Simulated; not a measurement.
⁴⁷Ti fingerprints of the forms of Na₂TiF₆

Level of theory: DFT, PBE, plane waves and PAW, scalar-relativistic, 420 eV cutoff. Q(⁴⁷Ti) = 302.0 mb, I = 5/2. The cells come from the Materials Project (computed, not necessarily observed phases), with the atoms as given. Calculated pressures reach 4 GPa in size and forces 0.2 eV/Å in them. Spin–orbit coupling is left out.

(1) A calculated ⁴⁷Ti parameter set reads: |C_Q| = 2.34 MHz, η = 0.00 (share 33 %); |C_Q| = 3.31 MHz, η = 0.00 (share 67 %). Which structure does it belong to?
A.
Na2TiF6
Space group P321 (No. 150); a = 9.1337, c = 5.0310 Å, γ = 120.00°.

```
site  Wyckoff  site symmetry       x       y       z
 Na1       3e            .2.  0.6283  0.0000  0.0000
 Na3       3f            .2.  0.2924  0.0000  0.5000
 Ti7       2d            3..  0.6667  0.3333  0.5032
 Ti9       1a            32.  0.0000  0.0000  0.0000
 F10       6g              1  0.4718  0.2483  0.2907
 F11       6g              1  0.1945  0.1110  0.7872
 F12       6g              1  0.4521  0.5917  0.2840
```
B.
Na2TiF6
Space group P-3m1 (No. 164); a = 9.4269, c = 4.5479 Å, γ = 120.00°.

| site | Wyckoff | site symmetry | x | y | z |
| --- | --- | --- | --- | --- | --- |
| Na | 6g | .2. | 0.3423 | 0.3423 | 0.0000 |
| Ti7 | 2d | 3m. | 0.6667 | 0.3333 | 0.4970 |
| Ti9 | 1a | -3m. | 0.0000 | 0.0000 | 0.0000 |
| F10 | 6i | .m. | 0.5716 | 0.4284 | 0.7325 |
| F16 | 6i | .m. | 0.7614 | 0.2386 | 0.2628 |
| F19 | 6i | .m. | 0.0971 | 0.9029 | 0.2215 |

Answers

(1) A. Na2TiF6 in P321 gives |C_Q| = 2.34 MHz, η = 0.00 (share 33 %); |C_Q| = 3.31 MHz, η = 0.00 (share 67 %); there Ti has 6 F at 1.88 Å. Na2TiF6 in P-3m1 gives |C_Q| = 3.94 MHz, η = 0.00 (share 67 %); |C_Q| = 22.4 MHz, η = 0.00 (share 33 %); there Ti has 6 F at 1.88–1.89 Å or 6 F at 1.88 Å.

Timing: of two timed runs behind this (inputs of 27 atoms), the shorter took 19 s of wall time and the longer 1.7 min, on one thread of AMD EPYC 9R45 (Zen 5) or Arm Neoverse V1. Launch command: `dft run input.yaml --threads 1 --pin off --max-ram 2560MiB --backend cpu --events-out ev --progress --plain --runs-dir out`. The hosts were shared, so the times are rough. The program was a development build.
